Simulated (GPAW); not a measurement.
TiSe2:

```
CELL_PARAMETERS angstrom
3.53600 0.00000 0.00000
-1.76800 3.06227 0.00000
0.00000 0.00000 6.00400
ATOMIC_POSITIONS crystal
Se 0.66667 0.33333 0.74480
Se 0.33333 0.66667 0.25520
Ti 0.00000 0.00000 0.00000
```

- Program: GPAW 26.7.0
- Task: relaxation of cell and atoms
- Functional: BP86
- Dispersion: D3(BJ)
- Potentials or basis: PAW data sets generated in the run's folder for this functional
- Cutoff: 600 eV
- Basis: pw
- k mesh: 6 × 6 × 3
- Occupations: fermi-dirac, width 0.05 eV
- Spin: no spin polarisation

At the start: pressure -5.2 GPa; volume 21.67 Å³/atom.

Question: How do energy, volume and symmetry change on relaxing?

Answer: Over 10 steps the energy falls by 53.5 meV/atom and the volume is 18.97 Å³/atom (-12.4 %); space group P-3m1 (No. 164, to 0.05 Å).

Step by step:
| step | energy change (eV) | largest force (eV/Å) | pressure (GPa) | volume (Å³) |
| --- | --- | --- | --- | --- |
| 1 | 0.0000 | 0.1415 | -5.23 | 65.01 |
| 2 | -0.0200 | 0.2169 | -4.58 | 64.36 |
| 3 | -0.0976 | 0.7352 | 1.19 | 59.19 |
| 4 | -0.1108 | 0.6366 | 1.11 | 58.81 |
| 5 | -0.1450 | 0.0274 | 0.07 | 57.11 |
| 6 | -0.1475 | 0.0288 | -0.18 | 57.31 |
| 7 | -0.1575 | 0.0334 | -0.78 | 57.63 |
| 8 | -0.1604 | 0.0239 | -0.51 | 57.30 |
| 9 | -0.1604 | 0.0053 | -0.11 | 56.99 |
| 10 | -0.1604 | 0.0002 | -0.01 | 56.92 |

Final structure:
```
Se Ti
1.0
     3.41895    0.00000    0.00000
    -1.70948    2.96090    0.00000
     0.00000    0.00000    5.62280
Se Ti
2 1
Cartesian
  1.7095 0.9870 4.0703
  0.0000 1.9739 1.5525
  0.0000 0.0000 0.0000
```

Caveat: the real-space grid changes only in steps as the cell moves; the volume moved by -12 % from the deposited cell, more than functionals usually miss.

The BP86+D3(BJ) cell relaxation behind this (3 atoms in its input) took 1.8 min of wall time on one thread of Arm Neoverse V2. The host was shared with other jobs, which can slow a run.
